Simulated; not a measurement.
# TlF: a sublattice moved along a line

All numbers below come from DFT LDA, scalar-relativistic, plane waves, PAW. Cutoff 420 eV, Γ-centred 8×8×8 k-points, Gaussian smearing of 0.05 eV. Spin–orbit coupling is left out, which matters for the heavy elements here. No spin polarisation. Energies are free energies at this smearing, counted from the undisturbed cell; pressure is positive in compression.

The starting cell (as given, not relaxed at this level; it stands at -1.9 GPa, and it needn't be the usual structure):

```
CELL_PARAMETERS angstrom
0.00000 2.74750 3.04000
2.59000 0.00000 3.04000
2.59000 2.74750 0.00000
ATOMIC_POSITIONS crystal
Tl 0.00000 0.00000 0.00000
F 0.50000 0.50000 0.50000
```

Every F atom is moved by x along the Cartesian unit vector (0.000, 0.000, 1.000); the cell and all other atoms stay fixed.

```
  x (Å)  ΔE (meV/cell) force along x on the moved atoms (eV/Å) pressure (GPa) gap on the mesh (eV)
-0.5000          -37.3                                    -0.01            -1.5                  2.21
-0.2500          -15.8                                    -0.11            -1.9                  1.92
 0.0000            0.0                                     0.00            -1.9                  1.79
 0.0625           -1.1                                        ?               ?                  1.80
 0.1250           -4.3                                     0.07            -1.9                  1.82
 0.1875           -9.4                                     0.09            -1.9                  1.87
 0.3125          -22.8                                     0.11            -1.9                  1.99
 0.3750          -29.5                                        ?            -1.8                     ?
 0.4375          -34.9                                     0.07            -1.7                  2.14
```

By symmetry 0.5000 repeats -0.5000, -0.3750 repeats 0.3750, 0.2500 repeats -0.2500, -0.1250 repeats 0.1250 in energy, with the opposite slope along the path. All sampled points lie below the start, which is a maximum along this line.

Q: Give the withheld values.

A: force along x on the moved atoms (eV/Å) at x (Å) = 0.0625: 0.04; pressure (GPa) at x (Å) = 0.0625: -1.9; force along x on the moved atoms (eV/Å) at x (Å) = 0.3750: 0.10; gap on the mesh (eV) at x (Å) = 0.3750: 2.06.

Cost: 9 runs of about 0.76 core-minutes in all, on Arm Neoverse V1 (shared hosts).